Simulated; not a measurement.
Take a crystal in which Pd has been replaced by Mo on all its sites, with the cell rescaled by a rough guess (in some cases also distorted within its space group) and nothing relaxed:

```
CELL_PARAMETERS angstrom
4.40497 0.00000 0.00000
0.00000 4.40497 0.00000
0.00000 0.00000 4.40497
ATOMIC_POSITIONS crystal
Y 0.00000 0.00000 0.00000
Mo 0.00000 0.50000 0.50000
Mo 0.50000 0.00000 0.50000
Mo 0.50000 0.50000 0.00000
```

Method: DFT PBEsol, scalar-relativistic, plane waves, PAW.

Settings: cutoff 420 eV, Γ-centred mesh 10×10×10 on the computed 4-atom cell, Gaussian smearing of 0.10 eV; no spin polarisation.

Question: What pressure does the cell carry?

Answer: The pressure is -19.9 GPa (positive in compression), so the cell would contract.

Question: Is it a metal on this mesh?

Answer: Yes, a band crosses the Fermi level.

Question: What is its energy against the elements in their standard states?

Answer: +1.087 eV/atom at this unrelaxed geometry, with the elements in the same functional.

Time and hardware: 3 timed runs behind this took 0.53 to 8.2 s of wall time each, on 1 to 4 threads (processor not recorded). Among them: PBEsol single point, 8.2 s on one thread. The program was a development build.
